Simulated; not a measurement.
Relaxed sheet of InClO:

```xyz
6
Lattice="3.5555 0.0000 0.0000 0.0000 4.1134 0.0000 0.0000 0.0000 37.2855" Properties=species:S:1:pos:R:3 pbc="T T F"
Cl    0.0000    2.0567   15.8095
In    1.7778    2.0567   17.6287
O     1.7778    0.0000   18.2716
O     0.0000    2.0567   19.0140
In    0.0000    0.0000   19.6568
Cl    1.7778    0.0000   21.4760
```

Level of theory: DFT PBE+D3(BJ), scalar-relativistic, plane waves, PAW. Settings: cutoff 420 eV, Γ-centred mesh 6×6×1 on the computed 6-atom cell, Gaussian smearing of 0.02 eV; no spin polarisation. The sheet is isolated along c (Coulomb cut-off).

Atoms relax at each strain; stress is positive in compression. Unstrained: gap 2.65 eV, thickness 5.666 Å.

Problem. Which strain in the plane gives ΔE (meV/cell) = 86.1, σxx (N/m) = -1.35, σyy (N/m) = -3.55?

Solution. Strain along y (x held) of +5 %. Stress that grows in proportion gives ΔE = ½σεA, with A = 14.63 Å² unstrained, so ε is about +5.3 %; negative stress means stretching. The gap is then 2.64 eV.

Wall-clock times with 6 atoms in the input, where recorded: PBE+D3(BJ) cell relaxation (2 runs), 37 s to 2.1 min each; PBE+D3(BJ) relaxation (3 runs), 1.9 to 2.1 min each. They ran on 2 threads (processor not recorded). Each time covers all that its run computed. The program was a development build.
